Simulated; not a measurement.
# What moves the pressure of TlBr?

```xyz
2
Lattice="3.9700 0.0000 0.0000 0.0000 3.9700 0.0000 0.0000 0.0000 3.9700" Properties=species:S:1:pos:R:3 pbc="T T T"
Tl    0.0000    0.0000    0.0000
Br    1.9850    1.9850    1.9850
```

Atoms are numbered in the order listed.

The cell is COD entry 9008793, as deposited and not checked against the literature; nothing was relaxed. It is an old determination, and later ones may differ.

Computed with an electronic-structure code, DFT, PBE, all-electron LAPW, scalar-relativistic.

Settings: a Γ-centred 8×8×8 k mesh, Fermi–Dirac smearing of 0.03 eV, basis error target 1 meV/atom, no spin polarisation.

Spin–orbit coupling is off unless a change turns it on.

In this reference run the pressure is 1.4 GPa (positive in compression). Each change below is made alone, on the same k mesh, with fractional coordinates held unless an atom is moved; x, y and z are the Cartesian axes.

Order the changes by the shift of the pressure, most negative first.
A. functional r2scan
B. functional pbesol
C. no relativity
D. atom 2 (Br) moved by (0.0000, 0.0000, 0.0300) Å
E. volume scaled by 0.97
F. functional lda

F (-4.0 GPa), B (-2.4 GPa), A (-0.9 GPa), D (0.0 GPa), E (+0.9 GPa), C (+1.4 GPa).

Timing: 7 timed runs behind this (inputs of 2 atoms) took 7.9 to 37 s of wall time each (median 12 s), on one thread of Arm Neoverse V2 (where recorded). Some hosts were shared with other jobs. The program was a development build.
